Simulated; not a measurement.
# CuAu3: the effect of functional

CuAu3:

```
Au Cu
1.0
     4.03237    0.00000    0.00000
     0.00000    4.03237    0.00000
     0.00000    0.00000    4.03237
Au Cu
3 1
Direct
  0.50000 0.50000 0.00000
  0.50000 0.00000 0.50000
  0.00000 0.50000 0.50000
  0.00000 0.00000 0.00000
```

The cell isn't the ideal one: volume scaled by 1.04.

Alike in all runs:

```yaml
Program: an electronic-structure code
Task: single point
Potentials_or_basis: all-electron LAPW, scalar-relativistic
Cutoff: 236 eV (chosen from the basis error)
Basis_error_allowed: 0.002 eV/atom
k_mesh: 7 × 7 × 7
Occupations: fermi-dirac, width 0.05 eV
Spin: no spin polarisation
```

| functional | pressure (GPa) |
| --- | --- |
| LDA | -11.5 |
| PBEsol | -6.9 |
| r2SCAN | ? |

Problem. What does the run with functional r2SCAN give?

Solution. Pressure -2.7 GPa.

Wall-clock times with 4 atoms in the input: LDA single point, 24 s; PBEsol single point, 24 s; r2SCAN single point, 32 s. They ran on 2 threads of Arm Neoverse V1. This isn't a like-for-like benchmark. The hosts were shared, and the program was a development build.
